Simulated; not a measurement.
The system is KTiS2.

```
Ti K S
1.0
     1.83128    1.05729    7.29687
    -1.83128    1.05729    7.29687
     0.00000   -2.11458    7.29687
Ti K S
1 1 2
Direct
  0.00000 0.00000 0.00000
  0.50000 0.50000 0.50000
  0.27053 0.27053 0.27053
  0.72947 0.72947 0.72947
```

The cell comes from a database or a generator and needn't be the stable form of this composition.

```yaml
Program: an electronic-structure code
Task: single point
Functional: PBE
Potentials_or_basis: built-in PAW
Cutoff: "420 eV (not typed: the program's choice for these potentials)"
k_mesh: 9 × 9 × 9
Occupations: fermi-dirac, width 0.05 eV
Spin: no spin polarisation
```

On this cell: pressure -1.0 GPa; largest force 0.028 eV/Å; band gap on the k mesh none (metal or under the smearing width).

The same run follows on a disturbed copy (atoms moved at random, drawn with an rms of 0.05 Å):

```
Ti K S
1.0
     1.83128    1.05729    7.29687
    -1.83128    1.05729    7.29687
     0.00000   -2.11458    7.29687
Ti K S
1 1 2
Cartesian
  0.0061 0.0029 -0.0092
  -0.0231 0.0000 10.9513
  -0.0374 -0.0244 5.9116
  -0.0195 -0.0416 16.0097
```

Task: What does the disturbed cell give?

Result: The energy (extrapolated to zero smearing) moves by +4.2 meV/atom; pressure -1.5 GPa; largest force 0.435 eV/Å; band gap on the k mesh none (metal or under the smearing width).

Forces on the atoms (eV/Å):
```
Ti  -0.149 -0.144  0.296
K   -0.013 -0.059  0.006
S    0.130  0.063  0.108
S    0.032  0.141 -0.410
```

Stress tensor (GPa, compression positive):
```
-1.90 -0.03 -0.15
-0.03 -1.84  0.09
-0.15  0.09 -0.74
```

Cost: of two timed runs behind this (PBE single point; inputs of 4 atoms), the shorter took 7 s of wall time and the longer 61 s, on 2 threads of Intel Xeon at 2.7 GHz. Launch command: `dft run input.yaml --threads 2 --pin off --max-ram 5120MiB --backend cpu --events-out ev --progress --plain --runs-dir out`. The hosts were shared, and the program was a development build.
